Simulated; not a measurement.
## TaP: reading a single point

```xyz
4
Lattice="0.0000 3.3753 0.0000 3.3753 0.0000 0.0000 1.6877 1.6877 -5.7726" Properties=species:S:1:pos:R:3 pbc="T T T"
Ta    0.0000    0.0000    0.0000
Ta    1.6877    3.3753   -2.8863
P     1.6877    1.6877    0.0000
P     3.3753    1.6877   -2.8863
```

Single point with r2SCAN, no spin polarisation. Cutoff 500 eV, PAW datasets, 10×10×10 Γ-centred k mesh, gaussian filling (width 0.0562 eV).

Electronic structure: It is a metal, with about 2.2 states/eV a cell as the mean within 0.25 eV of the Fermi level, mostly Ta d (69 %) and P p (24 %).
Charges: Bader charges in e: Ta +1.22, P -1.22. In the mean Ta gives up most and P takes most.
Formation energy: -0.15 eV an atom against the elements' usual phases (free molecules for gases, crystals otherwise, with no correction for O₂ or N₂), so it is bound against them; other compounds may still compete. Relaxing would lower it.
Stress: The pressure is 7.9 GPa (compression positive), so with the atoms held at these fractions the cell would first expand. The principal stresses -12.9, 18.3, 18.3 GPa differ, so its shape would change too.

Origin: a database entry at a rescaled volume.

The run behind this (4 atoms in its input) took 50 s (wall time) on one thread (processor not recorded). The program was a development build.
